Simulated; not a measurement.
**Mo2C: Mo-97 nuclear quadrupole resonance**

Cell: an entry of the Crystallography Open Database (COD), atoms as given.

Space group Pbcn (No. 60); a = 4.7350, b = 6.0250, c = 5.2100 Å.

| site | Wyckoff | site symmetry | x | y | z |
| --- | --- | --- | --- | --- | --- |
| Mo | 8d | 1 | 0.2450 | 0.1250 | 0.0830 |
| C | 4c | .2. | 0.0000 | 0.3750 | 0.2500 |

One atom of each set is listed.

Method: Kohn–Sham DFT, PBE, plane waves and PAW, scalar-relativistic, 420 eV cutoff, Γ-centred 9×7×9 k-points, Fermi–Dirac smearing 0.02 eV.

Mo-97: I = 5/2, Q = 255.0 mb (year-2017 value). Static lattice, zero field.

(1) The simulated lines lie at 7.03, 11.9 MHz. What are |C_Q|, η and |V_zz| at Mo?

Answers

(1) For I = 5/2 and η = 0 the lines are 3|C_Q|/20 and twice that; η pulls their ratio below 2. Here |C_Q| = 40.7 MHz, η = 0.39 and |V_zz| = 6.60 × 10²¹ V/m². The calculation gives V_zz negative; the lines don't show the sign. The site has 3 C at 2.09–2.12 Å.

The largest force is 0.6 eV/Å, so the atoms aren't at the calculated equilibrium and relaxing them would move these values. The run finds no gap above 0.1 eV (a metal, or nearly one), so the gradients can move by 10 % or more with the k-mesh. Without spin–orbit coupling (the program notes it for Mo) the gradients can shift by some per cent, and by up to a factor of two, as the program warns.

Timing: the run behind this (12 atoms in its input) took 11 s of wall time on 4 threads of Intel Xeon 6975P-C (Granite Rapids), with a peak memory of 1.1 GiB. Launch command: `dft run input.yaml --threads 4 --pin off --max-ram 8192MiB --backend cpu --events-out ev --progress --plain --runs-dir out`. The host was shared, so the time is rough. The program was a development build.
